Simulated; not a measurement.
Relaxing Ir

Computed with DFT PBEsol, scalar-relativistic, plane waves, PAW. (420 eV cutoff, 18×18×10 k-mesh, Gaussian smearing of 0.10 eV, no spin polarisation)

What was changed in Rh: Rh → Ir on all its sites, cell and atoms relaxed.

Spin–orbit coupling is left out, which can shift energies with elements as heavy as these.

Command:

```bash
dft run input.yaml --threads 1 --pin off --max-ram 2560MiB --backend cpu --events-out ev --progress --plain --runs-dir out
```

Input:

```yaml
crystal:
  lattice:
    - [2.7125251756, 0.0, 0.0]
    - [-1.3562625878, 2.3491157104, 0.0]
    - [0.0, 0.0, 4.4294023228]
  atoms:
    - { symbol: Ir, position: [0.6666666667, 0.3333333333, 0.75] }
    - { symbol: Ir, position: [0.3333333333, 0.6666666667, 0.25] }
basis:
  ecutwfc: 420
kpoints:
  mp_grid: { grid: [18, 18, 10] }
hamiltonian:
  xc: pbesol
scf:
  occupations: { method: gaussian, width: 0.1 }
output:
  forces: true
  stress: true
  eigenvalues: true
relax:
  adjacent_minimum: "off"
  f_tol: 0.01
  max_steps: 60
  cell: { stress_tol: 0.1 }
```

F is the free energy. Steps run on the plane waves of an earlier cell, but the last one, and at times one on the way, on a freshly chosen basis, so a repeated geometry can differ a little in energy.

Steps:

| step | F − F(1) (eV) | largest force component (eV/Å) | V (Å³/atom) | P (GPa) |
| --- | --- | --- | --- | --- |
| 1 | 0.0000 | 0.000 | 14.112 | -0.04 |
| 2 | -0.0007 | 0.000 | 14.107 | 0.16 |
| 3 | -0.0013 | 0.000 | 14.114 | -0.07 |
| 4 | -0.0013 | 0.000 | 14.110 | 0.03 |
| 5 | -0.0013 | 0.000 | 14.110 | 0.03 |

Relaxed structure:

```cif
data_structure
_symmetry_space_group_name_H-M 'P 1'
_symmetry_Int_Tables_number 1
_cell_length_a 2.7190
_cell_length_b 2.7190
_cell_length_c 4.4078
_cell_angle_alpha 90.000
_cell_angle_beta 90.000
_cell_angle_gamma 120.000
_cell_volume 28.22
loop_
_atom_site_label
_atom_site_type_symbol
_atom_site_fract_x
_atom_site_fract_y
_atom_site_fract_z
_atom_site_occupancy
Ir1 Ir 0.66667 0.33333 0.75000 1
Ir2 Ir 0.33333 0.66667 0.25000 1
```

It takes space group P6_3/mmc (No. 194, hexagonal). The conventional cell has a = 2.719 Å, b = 2.719 Å, c = 4.408 Å, α = 90.00°, β = 90.00°, γ = 120.00°. Ir (site symmetry -6m2) is surrounded by 12 Ir at 2.71 to 2.72 Å.

The run converged. It took 28 s on 1 thread of Intel(R) Xeon(R) Processor @ 2.70GHz, with other jobs on the host, peak memory 0.42 GiB.